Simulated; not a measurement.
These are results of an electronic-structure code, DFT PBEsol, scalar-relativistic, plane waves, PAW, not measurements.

Cutoff 420 eV; k points 10×10×10 on the computed 2-atom cell (Γ-centred); Gaussian smearing, width 0.10 eV; no spin polarisation.

```xyz
2
Lattice="-0.0130 3.0649 3.0239 2.9913 0.0094 3.0014 2.9925 3.0437 0.0082" Properties=species:S:1:pos:R:3 pbc="T T T"
Hg    0.0070    0.0284    0.0052
Te    2.9783    3.0306    3.0116
```

**Question.** Is this geometry at equilibrium? Which atom feels the largest force?

**Answer.** It isn't. Atom 1 (Hg) feels (-0.03, -0.10, -0.02) eV/Å, 0.108 eV/Å in size, and symmetry-related atoms feel the same size.

**Question.** Give all forces and the stress.

**Answer.**
```json
{"atom": "Hg1", "Fx": "-0.034", "Fy": "-0.100", "Fz": "-0.025"}
{"atom": "Te2", "Fx": "0.034", "Fy": "0.100", "Fz": "0.025"}
```
Stress (GPa, compression positive):
```
-0.45  0.06  0.08
 0.06 -1.61 -0.18
 0.08 -0.18 -0.74
```

Spin–orbit coupling is left out, which can shift energies with elements as heavy as these.

This rock-salt form isn't the usual stable structure of the compound.

The PBEsol single point behind this (2 atoms in its input) took 2.2 min (wall time) on one thread (processor not recorded). The command was `dft run input.yaml --threads 1 --pin off --max-ram 1331MiB --backend cpu --events-out ev --progress --plain --runs-dir out`. The program was a development build.
